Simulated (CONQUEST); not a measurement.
# InP (P1) in CONQUEST: convergence with k mesh

Aim: find how far k mesh must go before the results for InP settle, at PBE. This setting moves, with any that are tied to it; all else stays.

Everything below comes from runs of CONQUEST 1.3. Logs are shortened: lines on timing, memory, paths and dates and some standing lists are left out, and cuts for length are marked.

## Step 1: The cell of the first run

The typed cell holds 8 atoms: a = 4.168 Å, b = 6.840 Å, c = 7.219 Å, α = 90.00°, β = 90.00°, γ = 90.00°.

The cell comes from a database or a generator and needn't be the stable form of this composition.

The cell isn't the ideal one: atoms moved at random.

## Step 2: With k mesh 1 × 1 × 1

Input file Conquest_input:

```
IO.Title InP
IO.Coordinates coords.dat
IO.FractionalAtomicCoords T
IO.Iprint 2
IO.Iprint_init 1
General.NumberOfSpecies 2
General.PseudopotentialType hamann
AtomMove.TypeOfRun static
AtomMove.FullStress T
Grid.GridCutoff 120
DM.SolutionMethod diagon
Diag.MPMesh T
Diag.GammaCentred T
Diag.MPMeshX 1
Diag.MPMeshY 1
Diag.MPMeshZ 1
Diag.kT 0.00183747
minE.SCTolerance 1e-6
SC.MaxIters 100
IO.AtomChargeOutput T
%block ChemicalSpeciesLabel
1 114.820 In
2 30.970 P
%endblock
```

Input file coords.dat:

```
    7.8765875913     0.0000000000     0.0000000000
    0.0000000000    12.9257079275     0.0000000000
    0.0000000000     0.0000000000    13.6426498992
8
  0.0549315000   0.0155240000   0.6693555000 1 T T T
  0.5549315000   0.0155240000   0.1693555000 1 T T T
  0.0309800000   0.4848050000   0.3480950000 1 T T T
  0.5309800000   0.4848050000   0.8480950000 1 T T T
  0.0075475000   0.3907460000   0.6630375000 2 T T T
  0.5075475000   0.3907460000   0.1630375000 2 T T T
  0.4907460000   0.8530230000   0.8345680000 2 T T T
  0.9907460000   0.8530230000   0.3345680000 2 T T T
```

Potentials or basis: PseudoDojo NC PBE, SZP, grid cutoff 120 Ha.

Launch:

```console
$ OMP_NUM_THREADS=1 Conquest
```

Wall time 64 s (1 thread of Intel Xeon Platinum 8259CL at 2.50GHz (Skylake/Cascade Lake), shared host); peak memory 1.1 GiB.

Results:

| Property | Result |
| --- | --- |
| Free energy | -7971.6990 eV |
| Pressure | 13.9 GPa |
| Largest force | 2.619 eV/Å |
| Band gap on the k mesh | 0.21 eV |
| Mulliken charges | In +0.53, +0.62; P -0.62, -0.54 e |

## Step 3: With k mesh 2 × 1 × 1

Changes to Conquest_input since step 2:

```diff
@@ -13,3 +13,3 @@
 Diag.GammaCentred T
-Diag.MPMeshX 1
+Diag.MPMeshX 2
 Diag.MPMeshY 1
```

coords.dat is that of step 2.

Potentials or basis: PseudoDojo NC PBE, SZP, grid cutoff 120 Ha.

Launch:

```console
$ OMP_NUM_THREADS=1 Conquest
```

Wall time 60 s (1 thread of Intel Xeon Platinum 8259CL at 2.50GHz (Skylake/Cascade Lake), shared host); peak memory 1.1 GiB.

Results:

* Free energy: -7982.8291 eV
* Pressure: 5.9 GPa
* Largest force: 2.081 eV/Å
* Band gap on the k mesh: 0.24 eV
* Mulliken charges: In +0.54, +0.64; P -0.64, -0.55 e

## Step 4: With k mesh 2 × 2 × 2

Changes to Conquest_input since step 3:

```diff
@@ -14,4 +14,4 @@
 Diag.MPMeshX 2
-Diag.MPMeshY 1
-Diag.MPMeshZ 1
+Diag.MPMeshY 2
+Diag.MPMeshZ 2
 Diag.kT 0.00183747
```

coords.dat is that of step 3.

Launch:

```console
$ OMP_NUM_THREADS=1 Conquest
```

It took 56 s on 1 thread of Intel Xeon Platinum 8259CL at 2.50GHz (Skylake/Cascade Lake), shared host; peak memory 1.1 GiB.

What came out:

| Property | Result |
| --- | --- |
| Free energy | -7982.5350 eV |
| Pressure | 6.9 GPa |
| Largest force | 2.248 eV/Å |
| Band gap on the k mesh | 0.16 eV |
| Mulliken charges | In +0.54, +0.63; P -0.62, -0.55 e |

## Step 5: With k mesh 3 × 2 × 2

Changes to Conquest_input since step 4:

```diff
@@ -13,3 +13,3 @@
 Diag.GammaCentred T
-Diag.MPMeshX 2
+Diag.MPMeshX 3
 Diag.MPMeshY 2
```

coords.dat is that of step 4.

Launch:

```console
$ OMP_NUM_THREADS=1 Conquest
```

It took 60 s on 1 thread of Intel Xeon Platinum 8259CL at 2.50GHz (Skylake/Cascade Lake), shared host; peak memory 1.1 GiB.

Results:

```yaml
Free_energy: -7983.5454 eV
Pressure: 6.1 GPa
Largest_force: 2.305 eV/Å
Band_gap_on_the_k_mesh: 0.17 eV
Mulliken_charges: In +0.54, +0.63; P -0.62, -0.55 e
```

## Step 6: With k mesh 4 × 3 × 2

Changes to Conquest_input since step 5:

```diff
@@ -13,4 +13,4 @@
 Diag.GammaCentred T
-Diag.MPMeshX 3
-Diag.MPMeshY 2
+Diag.MPMeshX 4
+Diag.MPMeshY 3
 Diag.MPMeshZ 2
```

coords.dat is that of step 5.

Potentials or basis: PseudoDojo NC PBE, SZP, grid cutoff 120 Ha.

Launch:

```console
$ OMP_NUM_THREADS=1 Conquest
```

Wall time 65 s (1 thread of Intel Xeon Platinum 8259CL at 2.50GHz (Skylake/Cascade Lake), shared host); peak memory 1.1 GiB.

The run converged. Its results:

| Item | Value |
| --- | --- |
| Free energy | -7983.7107 eV |
| Pressure | 6.0 GPa |
| Largest force | 2.326 eV/Å |
| Band gap on the k mesh | 0.16 eV |
| Mulliken charges | In +0.54, +0.63; P -0.62, -0.55 e |

## Step 7: With k mesh 5 × 3 × 3

Changes to Conquest_input since step 6:

```diff
@@ -13,5 +13,5 @@
 Diag.GammaCentred T
-Diag.MPMeshX 4
+Diag.MPMeshX 5
 Diag.MPMeshY 3
-Diag.MPMeshZ 2
+Diag.MPMeshZ 3
 Diag.kT 0.00183747
```

coords.dat is that of step 6.

Launch:

```console
$ OMP_NUM_THREADS=1 Conquest
```

Run time: 67 s. Hardware: 1 thread of Intel Xeon Platinum 8259CL at 2.50GHz (Skylake/Cascade Lake), shared host; peak memory 1.1 GiB.

The run converged. Its results:

* Free energy: -7983.7870 eV
* Pressure: 6.0 GPa
* Largest force: 2.339 eV/Å
* Band gap on the k mesh: 0.15 eV
* Mulliken charges: In +0.54, +0.63; P -0.62, -0.54 e

## Step 8: With k mesh 6 × 4 × 3

Changes to Conquest_input since step 7:

```diff
@@ -13,4 +13,4 @@
 Diag.GammaCentred T
-Diag.MPMeshX 5
-Diag.MPMeshY 3
+Diag.MPMeshX 6
+Diag.MPMeshY 4
 Diag.MPMeshZ 3
```

coords.dat is that of step 7.

Launch:

```console
$ OMP_NUM_THREADS=1 Conquest
```

It took 81 s on 1 thread of Intel Xeon Platinum 8259CL at 2.50GHz (Skylake/Cascade Lake), shared host; peak memory 1.1 GiB.

It converged, with:

```
Free energy            : -7983.8147 eV
Pressure               : 5.9 GPa
Largest force          : 2.338 eV/Å
Band gap on the k mesh : 0.15 eV
Mulliken charges       : In +0.54, +0.63; P -0.62, -0.54 e
```

## Step 9: With k mesh 7 × 4 × 4

Changes to Conquest_input since step 8:

```diff
@@ -13,5 +13,5 @@
 Diag.GammaCentred T
-Diag.MPMeshX 6
+Diag.MPMeshX 7
 Diag.MPMeshY 4
-Diag.MPMeshZ 3
+Diag.MPMeshZ 4
 Diag.kT 0.00183747
```

coords.dat is that of step 8.

Potentials or basis: PseudoDojo NC PBE, SZP, grid cutoff 120 Ha.

Launch:

```console
$ OMP_NUM_THREADS=1 Conquest
```

Wall time 97 s (1 thread of Intel Xeon Platinum 8259CL at 2.50GHz (Skylake/Cascade Lake), shared host); peak memory 1.1 GiB.

The run converged. Its results:

```yaml
Free_energy: -7983.8245 eV
Pressure: 5.9 GPa
Largest_force: 2.340 eV/Å
Band_gap_on_the_k_mesh: 0.15 eV
Mulliken_charges: In +0.54, +0.63; P -0.62, -0.54 e
```

## Step 10: With k mesh 8 × 5 × 5

Changes to Conquest_input since step 9:

```diff
@@ -13,5 +13,5 @@
 Diag.GammaCentred T
-Diag.MPMeshX 7
-Diag.MPMeshY 4
-Diag.MPMeshZ 4
+Diag.MPMeshX 8
+Diag.MPMeshY 5
+Diag.MPMeshZ 5
 Diag.kT 0.00183747
```

coords.dat is that of step 9.

Launch:

```console
$ OMP_NUM_THREADS=1 Conquest
```

Run time: 1.9 min. Hardware: 1 thread of Intel Xeon Platinum 8259CL at 2.50GHz (Skylake/Cascade Lake), shared host; peak memory 1.1 GiB.

The run converged. Its results:

```yaml
Free_energy: -7983.8274 eV
Pressure: 5.9 GPa
Largest_force: 2.340 eV/Å
Band_gap_on_the_k_mesh: 0.15 eV
Mulliken_charges: In +0.54, +0.63; P -0.62, -0.54 e
```

## Step 11: With k mesh 9 × 6 × 6

Changes to Conquest_input since step 10:

```diff
@@ -13,5 +13,5 @@
 Diag.GammaCentred T
-Diag.MPMeshX 8
-Diag.MPMeshY 5
-Diag.MPMeshZ 5
+Diag.MPMeshX 9
+Diag.MPMeshY 6
+Diag.MPMeshZ 6
 Diag.kT 0.00183747
```

coords.dat is that of step 10.

Potentials or basis: PseudoDojo NC PBE, SZP, grid cutoff 120 Ha.

Launch:

```console
$ OMP_NUM_THREADS=1 Conquest
```

The log of the run:

```text
Simulation cell dimensions:     7.8766 a0 x    12.9257 a0 x    13.6426 a0

      Atomic coordinates (a0)
         Atom         X         Y         Z  Species
            1    0.4327    0.2007    9.1318        1
            2    4.3710    0.2007    2.3105        1
            3    0.2440    6.2664    4.7489        1
            4    4.1823    6.2664   11.5703        1
            5    0.0594    5.0507    9.0456        2
            6    3.9977    5.0507    2.2243        2
            7    3.8654   11.0259   11.3857        2
            8    7.8037   11.0259    4.5644        2

         Monkhorst-Pack mesh:   9 x   6 x   6 gamma-centred
        This calculation includes non-local pseudopotentials,
         with a maximum core radius of      8.41238623

    Job title: InP
    Job to be run: static calculation

[... 5 lines left out ...]
      Using Fermi-Dirac smearing

    Integration grid size:     40 x   64 x   72

    Integration grid spacing:  0.197 a0 x 0.202 a0 x 0.189 a0

    Number of species:  2
    --------------------------------------------------------
    |   #  mass (au)  Charge (e)  SF Rad (a0)  NSF  Label  |
    --------------------------------------------------------
    |   1    114.820      13.000        8.684   14  In     |
    |   2     30.970       5.000        7.069    9  P      |
    --------------------------------------------------------
          SCF tolerance:                 0.00000100
          SCF iterations:               100

    The functional used will be GGA PBE96

           radial cut-off to be used is taken to be max PAO cut-off radius for this species:    8.412386

           greatest ang. mom. for making density from PAOs:  2

           radial cut-off to be used is taken to be max PAO cut-off radius for this species:    6.725484
[... 24 lines left out ...]
          GroundState Energy (E-(1/2)TS)   :      -293.402115996817315 Ha
          Free Energy (E-TS)               :      -293.402120035673988 Ha
          DFT Total Energy                 :      -293.395259729886959 Ha
          Total number of electrons        :        72.000042012426604
    PulayMixSC: Pulay iteration     3 residual:              0.36882E-03
          Harris-Foulkes Energy            :      -293.401303569151366 Ha
          GroundState Energy (E-(1/2)TS)   :      -293.401318177006431 Ha
[... 13 lines left out ...]
          DFT Total Energy                 :      -293.400266943432825 Ha
          Total number of electrons        :        72.000054855416820
    PulayMixSC: Pulay iteration     6 residual:              0.85662E-05
          Harris-Foulkes Energy            :      -293.400270300145507 Ha
          GroundState Energy (E-(1/2)TS)   :      -293.400280633570844 Ha
          Free Energy (E-TS)               :      -293.400290966996181 Ha
          DFT Total Energy                 :      -293.400269770812770 Ha
          Total number of electrons        :        72.000055798524571
    PulayMixSC: Pulay iteration     7 residual:              0.23985E-05
          Harris-Foulkes Energy            :      -293.400270232539015 Ha
          GroundState Energy (E-(1/2)TS)   :      -293.400280480281310 Ha
          Free Energy (E-TS)               :      -293.400290728023606 Ha
          DFT Total Energy                 :      -293.400270228292470 Ha
          Total number of electrons        :        72.000055817576836
    PulayMixSC: Pulay iteration     8 residual:              0.36209E-06
    PulayMixSC: Reached SCF tolerance of  0.36209E-06 after      8 iterations
      | Number of electrons      =        72.000056
      |* band energy as 2Tr[K.H] =       -40.586575033200930 Ha
      |  screened ion-ion energy =      -222.006707515436688 Ha
      |  Ha correction           =         2.369094546966831 Ha
      |  XC correction           =       -33.176084877188742 Ha
      | GS Energy as E-(1/2)TS   =      -293.400280480281310 Ha
      | Free Energy as E-TS      =      -293.400290728023606 Ha
      |* Harris-Foulkes energy   =      -293.400270232539015 Ha
      |* DFT total energy        =      -293.400270228292470 Ha
      |  estimated accuracy      =        -0.000000004246544 Ha

    force: Forces on atoms (Ha/a0)
    force:  Atom   X              Y              Z
    force:     1  -0.0343954311  -0.0141662978  -0.0126917323
    force:     2  -0.0343954311  -0.0141662978  -0.0126917323
    force:     3  -0.0163405653   0.0152487295  -0.0346208023
    force:     4  -0.0163405653   0.0152487295  -0.0346208023
    force:     5   0.0166235689  -0.0239185139   0.0349591949
    force:     6   0.0166235689  -0.0239185139   0.0349591949
    force:     7   0.0343300577   0.0227287726   0.0122484907
    force:     8   0.0343300577   0.0227287726   0.0122484907

    force: Maximum force :        0.03495919(Ha/a0) on atom         6 in z direction
    force: Force Residual:        0.04230457 Ha/a0
    force: Total stress:         -4.09155960     2.99657633    -0.57549827 GPa
                             2.99657633    -4.87963282     2.56205221
                            -0.57549827     2.56205221    -8.85471360
    force: Average pressure:      5.94196867 GPa

    force: Finished force
    get_E_and_F: Change in energy during last step of electronic optimisation:  0.67606E-07

    BIBLIOGRAPHY: Please consider citing the following references in the conquest.bib file

    CONQUEST:         Bowler2002pt, Miyazaki2004, Nakata2020
    Basis:            Bowler2019
    DM:               Bowler:2006xr
    Pseudopotentials: Hamann2013, Bowler2019
    XC functional:    Perdew1996
```

It took 2.7 min on 1 thread of Intel Xeon Platinum 8259CL at 2.50GHz (Skylake/Cascade Lake), shared host; peak memory 1.1 GiB.

What came out:

* Free energy: -7983.8286 eV
* Pressure: 5.9 GPa
* Largest force: 2.340 eV/Å
* Band gap on the k mesh: 0.15 eV
* Mulliken charges: In +0.54, +0.63; P -0.62, -0.54 e

## Step 12: Result

```tsv
k mesh	energy less the tightest run, at zero smearing (meV/atom)	pressure (GPa)	largest force (eV/Å)	gap on the mesh (eV)	SCF cycles	CPU time (s)	peak memory (GiB)
1 × 1 × 1	1520.62	13.91	2.619	0.205	12	64	1.1
2 × 1 × 1	126.66	5.94	2.081	0.243	10	60	1.1
2 × 2 × 2	162.42	6.88	2.248	0.162	7	56	1.1
3 × 2 × 2	35.85	6.07	2.305	0.168	8	60	1.1
4 × 3 × 2	15.00	5.98	2.326	0.157	8	65	1.1
5 × 3 × 3	5.33	5.96	2.339	0.153	8	67	1.1
6 × 4 × 3	1.82	5.94	2.338	0.152	8	81	1.1
7 × 4 × 4	0.55	5.94	2.340	0.151	8	97	1.1
8 × 5 × 5	0.17	5.94	2.340	0.150	8	110	1.1
9 × 6 × 6	0.00	5.94	2.340	0.149	8	160	1.1
```

Against the tightest run, the energy stays within 1 meV/atom from 7 × 4 × 4 on; the pressure stays within 0.1 GPa from 4 × 3 × 2 on; the largest force stays within 0.005 eV/Å from 5 × 3 × 3 on; the gap on the mesh stays within 0.01 eV from 4 × 3 × 2 on. Meshes of other sizes hit other points, so gaps and Fermi surfaces needn't settle smoothly. The tightest run that finished is the yardstick and may itself not be fully converged.

Caveats: the atomic basis is small; spin-orbit coupling is left out, which moves the levels of the heavy elements; an odd mesh through Γ misses points on the zone boundary, where band edges often lie; the basis of atomic orbitals isn't converged, which shifts pressures, moduli and gaps.
